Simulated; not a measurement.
GdTiGe

The computed numbers are results of PBE+U (U_eff = 6 eV on Gd 4f), scalar-relativistic (collinear spin) in a plane-wave PAW code at 420 eV, Γ-centred 6×6×4 mesh, 0.05 eV Gaussian smearing. The datasets are the program's generated set soft_2.

```
Gd Ti Ge
1.0
     4.07856    0.00000    0.00000
     0.00000    4.07856    0.00000
     0.00000    0.00000    7.78903
Gd Ti Ge
2 2 2
Cartesian
  2.0393 0.0000 5.0774
  0.0000 2.0393 2.7116
  0.0000 0.0000 0.0000
  2.0393 2.0393 0.0000
  2.0393 0.0000 1.8271
  0.0000 2.0393 5.9619
```

The chain of runs began from a cell as deposited in COD, expanded in volume.

Magnetic state: ferromagnetic, site spin moments Gd 7.24; Ti -0.44 μB.

The run above is the reference. The same cell was run again with other input settings; several of them aren't fit for production, so the rows show the settings' effect and aren't properties of the material.

| keys changed | outcome | ΔE (meV/atom) | P (GPa) | gap on the mesh (eV) | cell moment (μB) | largest force component (eV/Å) | SCF iterations | rough core-seconds | new warnings |
| --- | --- | --- | --- | --- | --- | --- | --- | --- | --- |
| none (reference) | converged | 0.0 | 0.0 | metal | 14.15 | 0.000 | – | – | – |
| hamiltonian.hubbard: {"sites": [{"species": "Gd", "l": "f", "u_eff": 6.0}]} → {"sites": [{"species": "Ti", "l": "d", "u_eff": 3.0}], "double_counting": "fll"}; scf.occupations.method: "gaussian" → "fermi_dirac"; scf.occupations.width: 0.05 → 0.025 | converged | – | 3.3 | metal | 18.95 | 0.682 | 33 | 170 | – |
| kpoints.mp_grid.shift: [0.5, 0.5, 0.5] | converged | -1.1 | 0.0 | metal | 14.17 | 0.033 | 68 | 260 | open shell order in doubt; open shell order search |
| scf.mixing.algorithm: "anderson"; scf.mixing.beta: 0.2; scf.eigensolver.kind: "davidson"; scf.occupations.width: 0.05 → 0.005 | converged | 0.0 | 0.0 | metal | 14.21 | 0.022 | 32 | 220 | open shell order in doubt; open shell order search |
| basis.ecutwfc: 420 → "350 eV" | converged | 10.9 | 0.0 | metal | 14.14 | 0.002 | 24 | 100 | cutoff below recommended; open shell order in doubt; open shell order search |
| basis.ecutrho_ratio: 4 → 6; scf.mixing.preconditioner: "resta" | converged | 0.0 | 0.0 | metal | 14.15 | 0.000 | 33 | 170 | open shell order in doubt; open shell order search |

ΔE is the energy with the smearing extrapolated to zero. It is left out where the change alters the Hamiltonian or the spin treatment. The varied runs start from atomic densities (corrected by the program's trained start where that serves), with the default search for lower states unless a row changes it, while the reference went on from a saved state, so a magnet may end in another state whatever the setting.

Task: What happens with these changes: kpoints.mp_grid.grid: [6, 6, 4] → [5, 5, 3]?

Result: outcome converged, ΔE (meV/atom) -0.3, P (GPa) 0.1, gap on the mesh (eV) metal, cell moment (μB) 13.93, largest force component (eV/Å) 0.091, SCF iterations 23, rough core-seconds 60, new warnings open shell order in doubt; open shell order search.

Task: What happens with these changes: scf.occupations.width: 0.05 → null; scf.occupations.method: "gaussian" → "tetrahedron"; hamiltonian.pseudopotentials: {"kind": "paw", "source": "jth"}?

Result: outcome refused, SCF iterations 0, rough core-seconds 0.1.

2 further runs (cut off, refused for memory, with changed atoms or starts, or in doubt) are left out.

Of the reference: No spin–orbit coupling, a notable omission for heavy elements. The run wasn't fully tested for a lower electronic state. Site moments are of spin, integrated over atomic spheres.

Hardware used for the timed runs behind this: 4 threads of Arm Neoverse V1. The hosts were shared with other jobs. The program was a development build.
